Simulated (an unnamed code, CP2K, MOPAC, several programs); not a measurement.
Energy against volume for BaWO4 (I4_1/a) from a database structure, at fixed shape and fractional coordinates, computed by several methods (PBE and r2SCAN, where shown, with plane waves in the unnamed code); the cell shown is that of r2SCAN. With free coordinates or axes held, a curve is too stiff, and on another method's shape its minimum isn't the method's own volume. Space group I4_1/a (No. 88), tetragonal; conventional cell a = 5.644 Å, c = 12.685 Å, 16.83 Å³ an atom. Ba has 8 O at 2.75–2.79 Å; W has 4 O at 1.78 Å; O has 1 W at 1.78 Å and 2 Ba at 2.75–2.79 Å. The values are computed, spin-unpolarised, and not measurements. Energies count from each curve's lowest point; fits are third-order Birch-Murnaghan.

```cif
data_structure
_symmetry_space_group_name_H-M 'I4_1/a:1'
_symmetry_Int_Tables_number 88
_cell_length_a 5.6435
_cell_length_b 5.6435
_cell_length_c 12.6850
_cell_angle_alpha 90.000
_cell_angle_beta 90.000
_cell_angle_gamma 90.000
_cell_volume 404.01
loop_
_atom_site_label
_atom_site_type_symbol
_atom_site_symmetry_multiplicity
_atom_site_Wyckoff_symbol
_atom_site_fract_x
_atom_site_fract_y
_atom_site_fract_z
_atom_site_occupancy
Ba1 Ba 4 a 0.50000 0.00000 0.75000 1
W1 W 4 b 0.00000 0.50000 0.75000 1
O1 O 16 f 0.23037 0.12500 0.57858 1
```

r2SCAN, on the shape of its own relaxed cell:

| V (Å³/atom) | E (meV/atom) |
| --- | --- |
| 15.824 | 31.73 |
| 16.329 | 7.53 |
| 16.834 | 0.00 |
| 17.339 | 6.70 |
| 17.844 | 25.55 |

V₀ = 16.84 Å³ an atom and B₀ = 150 GPa.

PBE/SZV (CP2K), on the shape of the cell shown:
```
V (Å³/atom)  E (meV/atom)
     14.814        421.40
     15.824        197.80
     16.834         68.42
     17.844          8.71
     18.854          0.00
```
V₀ = 18.54 Å³ an atom and B₀ = 121 GPa. The lowest point lies at an end of the range, so the fit is barely bracketed.

**Question.** PM7 (MOPAC), on the shape of the cell shown, as a cluster of 96 atoms at the zone centre, gives

| V (Å³/atom) | E (meV/atom) |
| --- | --- |
| 14.814 | 350.50 |
| 15.824 | 123.87 |
| 16.834 | 15.09 |
| 17.844 | 0.00 |
| 18.854 | 57.28 |

What equilibrium volume and bulk modulus follow?

**Answer.** V₀ = 17.52 Å³ an atom and B₀ = 216 GPa.

light PBE (260 eV and a coarse mesh), on the shape of the cell shown:

| V (Å³/atom) | E (meV/atom) |
| --- | --- |
| 15.487 | 126.65 |
| 16.160 | 25.97 |
| 16.834 | 16.96 |
| 17.507 | 16.48 |
| 18.180 | 0.00 |
| 18.854 | 56.97 |

The points scatter about the fit by more than 0.3 meV an atom, since at so low a cutoff the number of plane waves jumps with the volume, so no fit is quoted.

PBE, on the shape of its own relaxed cell:
```
V (Å³/atom)  E (meV/atom)
     16.312         29.43
     16.833          6.93
     17.354          0.00
     17.874          6.25
     18.395         23.79
```
V₀ = 17.35 Å³ an atom and B₀ = 135 GPa.

Wall-clock times, where recorded: PBE single point in the unnamed code (11 runs, 12 atoms), 1.6 to 27 s each on 2 threads; r2SCAN single point in the unnamed code (5 runs, 12 atoms), 43 to 54 s each on 2 threads. They ran on Intel Xeon Platinum 8259CL (Skylake/Cascade Lake). Each time covers all that its run computed. The hosts were shared with other jobs. The unnamed code was a development build.
